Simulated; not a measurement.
ZnNi: how the axes shrink under pressure

ZnNi, P4/mmm, a = 2.693 Å, c = 3.189 Å. The structure is a COD entry; whether it is the stable form wasn't checked. The program: r2SCAN, PAW, 500 eV, Γ-centred 16×16×14 mesh on 2 atoms, Gaussian smearing 0.10 eV; no spin polarisation. Cell and atoms are relaxed at each pressure, and no other structure is tried, so the rows at high pressure may lie past a change of phase. y = 100 ln(c/c0) with c0 = 3.1888 Å, so nearly a change in per cent. The pressures are the targets, met within 0.04 GPa.

| P (GPa) | y | 100 ln(a/a0) |
| --- | --- | --- |
| -2.0 | ? | ? |
| 0.0 | 0.00 | 0.00 |
| 2.0 | -0.42 | -0.37 |
| 5.0 | -0.96 | -0.91 |
| 10.0 | -1.79 | -1.71 |
| 20.0 | -3.21 | -3.10 |
| 40.0 | -5.45 | -5.30 |

Problem. Fit y = c1 P + c2 P² to the other rows, give the linear compressibility along c, and predict the missing y.

Solution. Least squares on the rows shown. y = −0.1898 P + 0.001345 P². The linear compressibility along c is −c1/100 = 1.90 per TPa, against 1.81 along a from the same fit to the last column (its missing entry is 0.39): the crystal is about as stiff along both at low pressure. The runs next to zero pressure give 2.14 and 1.88, so a parabola over the whole range misstates the start. With a term in P³ added, the coefficient of P becomes -0.2049, 8 % more, which shows how far this figure hangs on the form. At P = -2.0 the fit asked for gives 0.38. The run gave 0.44, so the fit is 0.06 too low, within twice the rms miss on the fitted rows (0.04).

Time and hardware: 7 of the runs behind this (inputs of 2 atoms) took 69 s to 3.3 min of wall time each (median 84 s), on one thread of Arm Neoverse V1 or Arm Neoverse V2. Of these: r2SCAN cell relaxation, 3.3 min. Launch command: `dft run input.yaml --threads 1 --pin off --max-ram 2560MiB --backend cpu --events-out ev --progress --plain --runs-dir out`. The hosts were shared with other jobs. The program was a development build.
